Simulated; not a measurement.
Generalised stacking fault in In2Pt

Method: DFT PBE, scalar-relativistic, plane waves, PAW. The runs took a 420 eV cutoff, a Γ-centred 12×12×5 mesh and Gaussian smearing (0.15 eV). Spin–orbit coupling is left out, which can shift energies with elements as heavy as these. No spin polarisation. Energies are free energies at this smearing, counted from the undisturbed cell; pressure is positive in compression.

The starting cell (relaxed at this level; it needn't be the usual structure):

```
CELL_PARAMETERS angstrom
3.23839 -3.23839 0.00000
3.23839 0.00000 -3.23839
6.47679 6.47679 6.47679
ATOMIC_POSITIONS crystal
In 0.66667 0.66667 0.41668
In 0.00000 0.00000 0.08335
In 0.33333 0.33333 0.75002
In 0.66667 0.66667 0.91668
In 0.00000 0.00000 0.58335
In 0.33333 0.33333 0.25002
Pt 0.00000 0.00000 0.83335
Pt 0.33333 0.33333 0.50002
Pt 0.66667 0.66667 0.16668
```

The cut lies on the cell's a–b face, a (1 1 1) plane (indices in the standard cell, whose axes needn't be the Cartesian ones shown) of area 18.16 Å², between layers 1.87 Å apart. Vector c is tilted by f times 1·a + 0·b (length 4.580 Å) with the atoms' Cartesian places fixed: one unrelaxed fault a cell. The cell is metallic on the mesh throughout.

```csv
f,γ (mJ/m²)
0.0000,0
0.1000,98
0.2000,440
0.3000,1056
0.4000,1738
```

By symmetry 0.6000 repeats 0.4000, 0.8000 repeats 0.2000 in energy, with the opposite slope along the path.

Cost: 5 runs of about 17 core-minutes in all, on Arm Neoverse V2 (shared hosts).